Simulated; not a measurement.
# MnH2O2 (P3m1): equation of state, part 2 of 2

The steps go on from the part before.

**4. Single point, PBE, collinear spin, ferromagnetic start, 9.86 Å³/atom (volume scaled by 0.98)**

Contents of input.yaml:

```yaml
crystal:
  lattice:
    - [3.582555726, 0.0, 0.0]
    - [-1.791277863, 3.1025842692, 0.0]
    - [0.0, 0.0, 4.4375526268]
  atoms:
    - { symbol: Mn, position: [0.3333333333, 0.6666666667, 0.977243], spin: 4.0 }
    - { symbol: O, position: [0.6666666667, 0.3333333333, 0.206939] }
    - { symbol: O, position: [0.0, 0.0, 0.795794] }
    - { symbol: H, position: [0.6666666667, 0.3333333333, 0.425462] }
    - { symbol: H, position: [0.0, 0.0, 0.017037] }
hamiltonian:
  xc: pbe
  pseudopotentials: { kind: paw }
magnetization:
  spin_polarized: true
kpoints:
  mp_grid: { grid: [9, 9, 6] }
scf:
  occupations: { method: fermi_dirac, width: 0.05 }
output:
  forces: true
  stress: true
  eigenvalues: true
```

Potentials or basis: built-in PAW.

Run with:

```sh
dft run input.yaml --threads 2 --pin off --max-ram 5120MiB --backend cpu --events-out ev --progress --plain --runs-dir out
```

Output:

```text
Warning: RAYON_NUM_THREADS=2 ignored (pool sized by the plan → 2); use --threads N
Engine: dft, x86_64-unknown-linux-gnu
Pseudopotentials: kind: paw
Pseudopotential: Mn, paw, valence charge 15, recommended cutoff 420 eV (normal), Mn.paw
Pseudopotential: O, paw, valence charge 6, recommended cutoff 420 eV (normal), O.paw
Pseudopotential: H, paw, valence charge 1, recommended cutoff 420 eV (normal), H.paw
Functional definition: PBE
  parameter kappa = 0.804
  parameter beta = 0.06672455060314922
  exchange = pbe_x(kappa = kappa, mu = beta*pi^2/3)
  correlation = pbe_c(beta = beta)
Crystal: 5 atoms, lattice volume = 49.324 Å³
Basis set: ecut = 420 eV, 957 PW (Γ), exchange–correlation on 48×48×60 points (8 copies of the dense FFT grid, shifted against one another)
Bands: 22, of which v1, the nominal top of the filled ones, is band 15 counted from 1 (14 counted from 0)
Symmetry: 6 space group operations
Space group: P3m1 (ITA 156), of the structure as read, at distance tolerance 3.7e-5 Å
Magnetic group: BNS 156.49 (UNI 1279), of the structure as read, at distance tolerance 3.7e-5 Å
k-points: 62 of 486 (time reversal used)
Non-local potential: Mn, projectors of the file, l = 0: 3, l = 1: 2, l = 2: 3, l = 3: 1
Non-local potential: O, projectors of the file, l = 0: 2, l = 1: 2, l = 2: 1
Non-local potential: H, projectors of the file, l = 0: 2, l = 1: 1
PAW form: soft (Blöchl's): semilocal exchange-correlation on the pseudo side does not see the compensation charge
PAW one-centre angular grid: Mn, 590 points (default); XC on 64 Gauss nodes
PAW one-centre angular grid: O, 110 points (default); XC on 64 Gauss nodes
[... 34 lines left out ...]
Entropy (-TS):   -0.000003 eV (-0.001 meV/atom)
Fermi energy:    6.441897 eV
--- Per-component energies (eV) ---
  E_band       = -420.926268
  E_kinetic    = 676.314877
  E_local      = -3621.962802  (includes V_loc(G=0)·N_el)
  E_nonlocal   = 355.101990
  E_hartree    = 1452.967578
  E_xc         = -275.119150
  E_vxc        = -351.394930  (∫ρ·V_xc dr)
  E_paw        = -1626.256585  (= ΣΔE_a)
  E_vpaw       = -384.920204  (= ΣTr[D̂ρ^β])
  E_aug_tail   = 0.002266  (compensation charges beyond the density's cutoff)
  E_ewald      = -2026.023647
  E_smearing   = -0.000003  (= −TS)
  E_closure    = -0.000000  (closes the sum)
  Σ components = -5064.975475   (vs F -5064.975475, Δ=0.00e0)
--- Forces (eV/Å), atoms counted from 1 ---
  atom   1  Mn     0.00000000     0.00000000    -0.06912874
  atom   2  O     -0.00000000    -0.00000000    -0.23932860
  atom   3  O     -0.00000000     0.00000000    -0.22348127
  atom   4  H      0.00000000    -0.00000000     0.18685378
  atom   5  H      0.00000000     0.00000000     0.34505633
  max |Σ_I F_I| component: 2.85e-5 eV/Å
--- Stress (GPa, compression-positive) ---
        0.357340       0.000000       0.000000
       -0.000000       0.357340       0.000000
        0.000000       0.000000       2.582611
  P = ⅓ Tr σ = 1.0991 GPa (10.991 kbar)
--- Band table (eV; the first three rows and the last of 124) ---
  k-point 0 ↑: bands = ["-75.3822", "-44.2173", "-44.1076", "-44.1076", "-14.8329", "-13.4112", "-2.3463", "0.0613", "0.5090", "0.5090", "3.0147", "3.0147", "3.5573", "3.5573", "3.7236", "5.9114", "5.9114", "6.7592", "10.7125", "15.5231", "16.7492", "16.7492"]
  k-point 1 ↑: bands = ["-75.3822", "-44.2173", "-44.1076", "-44.1076", "-14.8000", "-13.4525", "-2.2432", "-0.1661", "0.5230", "0.5230", "2.9870", "2.9870", "3.5531", "3.5531", "3.7461", "5.9320", "5.9320", "7.1314", "10.7017", "14.9795", "16.7477", "16.7477"]
  k-point 2 ↑: bands = ["-75.3822", "-44.2174", "-44.1076", "-44.1076", "-14.7272", "-13.5417", "-1.9561", "-0.6757", "0.5516", "0.5516", "2.9334", "2.9334", "3.5428", "3.5428", "3.7882", "5.9732", "5.9732", "8.0797", "10.3306", "14.3801", "16.7643", "16.7643"]
  k-point 61 ↓: bands = ["-70.4119", "-39.3583", "-39.2386", "-39.2354", "-14.0919", "-13.5134", "-1.4335", "-1.4228", "1.0482", "2.1134", "2.5403", "2.5581", "7.9399", "8.0152", "8.2467", "8.7668", "8.8756", "12.8880", "13.4567", "13.8218", "14.4972", "15.8072"]
```

Run time: 17 s. Hardware: 2 threads of Intel Xeon at 2.50GHz (Skylake/Cascade Lake), shared host; peak memory 0.46 GiB.

What came out:

```yaml
Free_energy: -5064.9755 eV
Pressure: 1.1 GPa
Largest_force: 0.345 eV/Å
Band_gap_on_the_k_mesh: 0.77 eV, indirect (least direct gap 0.85 eV)
Net_moment: 5.00 μB per cell
Absolute_moment: 5.00 μB per cell
Site_moments: Mn +4.07; O +0.04, +0.05; H +0.00 μB
```

Caveat: odd divisions of the mesh miss points on the zone boundary, where band edges often lie, so the gap on the mesh can be too wide; the pressure holds a Pulay correction of +0.7 GPa for the finite cutoff; a cell with one magnetic atom can't hold antiferromagnetic order, which such compounds often take.

**5. Single point, PBE, collinear spin, ferromagnetic start, 10.07 Å³/atom**

input.yaml, as its differences from that of step 4:

```diff
@@ -2,5 +2,5 @@
   lattice:
-    - [3.582555726, 0.0, 0.0]
-    - [-1.791277863, 3.1025842692, 0.0]
-    - [0.0, 0.0, 4.4375526268]
+    - [3.6067629179, 0.0, 0.0]
+    - [-1.803381459, 3.1235483124, 0.0]
+    - [0.0, 0.0, 4.467537]
   atoms:
@@ -24 +24,5 @@
   eigenvalues: true
+  write_density: true
+  write_potential: true
+  elf: true
+  volumetric_format: npy
```

Run with:

```sh
dft run input.yaml --threads 2 --pin off --max-ram 5120MiB --backend cpu --events-out ev --progress --plain --runs-dir out
```

It took 22 s on 2 threads of Intel Xeon at 2.50GHz (Skylake/Cascade Lake), shared host; peak memory 0.48 GiB.

It converged, with:

```
Free energy            : -5064.9762 eV
Pressure               : -0.9 GPa
Largest force          : 0.147 eV/Å
Band gap on the k mesh : 0.77 eV, indirect (least direct gap 0.85 eV)
Net moment             : 5.00 μB per cell
Absolute moment        : 5.00 μB per cell
Site moments           : Mn +4.09; O +0.04, +0.05; H +0.00 μB
```

Caveat: odd divisions of the mesh miss points on the zone boundary, where band edges often lie, so the gap on the mesh can be too wide; the pressure holds a Pulay correction of +0.7 GPa for the finite cutoff; a cell with one magnetic atom can't hold antiferromagnetic order, which such compounds often take.

**6. Single point, PBE, collinear spin, ferromagnetic start, 10.27 Å³/atom (volume scaled by 1.02)**

input.yaml, as its differences from that of step 5:

```diff
@@ -2,5 +2,5 @@
   lattice:
-    - [3.6067629179, 0.0, 0.0]
-    - [-1.803381459, 3.1235483124, 0.0]
-    - [0.0, 0.0, 4.467537]
+    - [3.6306494612, 0.0, 0.0]
+    - [-1.8153247306, 3.1442346657, 0.0]
+    - [0.0, 0.0, 4.4971242]
   atoms:
@@ -24,5 +24 @@
   eigenvalues: true
-  write_density: true
-  write_potential: true
-  elf: true
-  volumetric_format: npy
```

Potentials or basis: built-in PAW.

Run with:

```sh
dft run input.yaml --threads 2 --pin off --max-ram 5120MiB --backend cpu --events-out ev --progress --plain --runs-dir out
```

Run time: 18 s. Hardware: 2 threads of Intel Xeon at 2.50GHz (Skylake/Cascade Lake), shared host; peak memory 0.47 GiB.

Results (log left out):

* Free energy: -5064.9649 eV
* Pressure: -2.7 GPa
* Largest force: 0.496 eV/Å
* Band gap on the k mesh: 0.78 eV, indirect (least direct gap 0.86 eV)
* Net moment: 5.00 μB per cell
* Absolute moment: 5.00 μB per cell
* Site moments: Mn +4.11; O +0.04, +0.05; H +0.00 μB

Caveat: odd divisions of the mesh miss points on the zone boundary, where band edges often lie, so the gap on the mesh can be too wide; the pressure holds a Pulay correction of +0.6 GPa for the finite cutoff; a cell with one magnetic atom can't hold antiferromagnetic order, which such compounds often take.

**7. Single point, PBE, collinear spin, ferromagnetic start, 10.47 Å³/atom (volume scaled by 1.04)**

input.yaml, as its differences from that of step 6:

```diff
@@ -2,5 +2,5 @@
   lattice:
-    - [3.6306494612, 0.0, 0.0]
-    - [-1.8153247306, 3.1442346657, 0.0]
-    - [0.0, 0.0, 4.4971242]
+    - [3.6542257676, 0.0, 0.0]
+    - [-1.8271128839, 3.164652346, 0.0]
+    - [0.0, 0.0, 4.5263271235]
   atoms:
```

Run with:

```sh
dft run input.yaml --threads 2 --pin off --max-ram 5120MiB --backend cpu --events-out ev --progress --plain --runs-dir out
```

Run time: 21 s. Hardware: 2 threads of Intel Xeon at 2.50GHz (Skylake/Cascade Lake), shared host; peak memory 0.47 GiB.

The run converged. Its results:

- Free energy: -5064.9429 eV
- Pressure: -4.3 GPa
- Largest force: 0.823 eV/Å
- Band gap on the k mesh: 0.79 eV, indirect (least direct gap 0.86 eV)
- Net moment: 5.00 μB per cell
- Absolute moment: 5.00 μB per cell
- Site moments: Mn +4.13; O +0.04, +0.05; H +0.00 μB

Caveat: odd divisions of the mesh miss points on the zone boundary, where band edges often lie, so the gap on the mesh can be too wide; the pressure holds a Pulay correction of +0.6 GPa for the finite cutoff; a cell with one magnetic atom can't hold antiferromagnetic order, which such compounds often take.

**8. Single point, PBE, collinear spin, ferromagnetic start, 10.67 Å³/atom (volume scaled by 1.06)**

input.yaml, as its differences from that of step 7:

```diff
@@ -2,5 +2,5 @@
   lattice:
-    - [3.6542257676, 0.0, 0.0]
-    - [-1.8271128839, 3.164652346, 0.0]
-    - [0.0, 0.0, 4.5263271235]
+    - [3.6775017185, 0.0, 0.0]
+    - [-1.8387508593, 3.1848099108, 0.0]
+    - [0.0, 0.0, 4.5551580098]
   atoms:
```

Run with:

```sh
dft run input.yaml --threads 2 --pin off --max-ram 5120MiB --backend cpu --events-out ev --progress --plain --runs-dir out
```

Run time: 23 s. Hardware: 2 threads of Intel Xeon at 2.50GHz (Skylake/Cascade Lake), shared host; peak memory 0.47 GiB.

Results (log left out):

- Free energy: -5064.9115 eV
- Pressure: -5.8 GPa
- Largest force: 1.131 eV/Å
- Band gap on the k mesh: 0.80 eV, indirect (least direct gap 0.87 eV)
- Net moment: 5.00 μB per cell
- Absolute moment: 5.00 μB per cell
- Site moments: Mn +4.14; O +0.04, +0.05; H +0.00 μB

Caveat: odd divisions of the mesh miss points on the zone boundary, where band edges often lie, so the gap on the mesh can be too wide; the pressure holds a Pulay correction of +0.6 GPa for the finite cutoff; a cell with one magnetic atom can't hold antiferromagnetic order, which such compounds often take; forces of over 1 eV/Å show positions far from the minimum, so gaps and moduli don't describe the material at rest.

**9. Equation of state, PBE, collinear spin, ferromagnetic start**

Potentials or basis: built-in PAW.

This step only gathers the single runs of the series.

Results:

```yaml
Equilibrium_volume: 9.97 Å³/atom
Bulk_modulus_at_fixed_shape_and_positions: 98 GPa
Pressure_derivative_of_the_bulk_modulus: 4.2
```

Energy against volume, from the lowest point:
```csv
volume (Å³/atom),energy (meV/atom)
9.462,8.50
9.664,2.83
9.865,0.14
10.066,0.00
10.267,2.25
10.469,6.66
10.670,12.94
```

Caveat: the cell was scaled at fixed shape and fractional positions, which overstates the stiffness of a crystal with free parameters, most of all of layers and chains.
